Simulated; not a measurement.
Set up this calculation, as the native input.

```yaml
Task: relaxation of cell and atoms
Functional: PBEsol
Potentials_or_basis: built-in PAW
Cutoff: "420 eV (not typed: the program's choice for these potentials)"
k_mesh: 9 × 9 × 9
Occupations: fermi-dirac, width 0.05 eV
Spin: no spin polarisation
Target_pressure: 20 GPa
Target_pressure_GPa: 20
```

Sn:

```
Sn
1.0
    -2.94014    2.94014    1.59930
     2.94014   -2.94014    1.59930
     2.94014    2.94014   -1.59930
Sn
2
Cartesian
  0.0000 0.0000 0.0000
  0.0000 2.9401 0.7997
```

One way to write it, as run:

input.yaml

```yaml
crystal:
  lattice:
    - [-2.9401404553, 2.9401404553, 1.5993019889]
    - [2.9401404553, -2.9401404553, 1.5993019889]
    - [2.9401404553, 2.9401404553, -1.5993019889]
  atoms:
    - { symbol: Sn, position: [0.0, 0.0, 0.0] }
    - { symbol: Sn, position: [0.75, 0.25, 0.5] }
hamiltonian:
  xc: pbesol
  pseudopotentials: { kind: paw }
kpoints:
  mp_grid: { grid: [9, 9, 9] }
scf:
  occupations: { method: fermi_dirac, width: 0.05 }
output:
  forces: true
  stress: true
  eigenvalues: true
  write_density: true
  write_potential: true
  elf: true
  volumetric_format: npy
relax:
  f_tol: 0.01
  max_steps: 40
  cell: { stress_tol: 0.05, p_target: 20.0 }
```

Potentials or basis: built-in PAW.

Run with:

```sh
$ dft run input.yaml --threads 2 --pin off --max-ram 5632MiB --backend cpu --events-out ev --progress --plain --runs-dir out
```

Results of the run:

* Relaxed volume: 21.71 Å³/atom
* Relaxed cell: a = 4.125 Å, b = 4.125 Å, c = 4.125 Å, α = 97.17°, β = 97.17°, γ = 138.61°
* Space group after relaxing (to 0.05 Å): I4_1/amd (No. 141)
* Energy change on relaxing (the enthalpy is what falls): +258.0 meV/atom
* Ionic steps: 7
* Pressure after relaxing: 20.0 GPa
* Band gap on the k mesh: none (metal or under the smearing width)

Caveat: the volume moved by over 15 %; the plane-wave basis is chosen anew once the cell has moved, so the energies of steps on either side of that aren't comparable; the PAW data sets come from PBE, with cores solved anew for the run's functional, which leaves a small shift of forces and pressure.

Run time: 13 s on 2 threads of Intel(R) Xeon(R) 6975P-C (Granite Rapids) (shared host), peak memory 0.41 GiB.
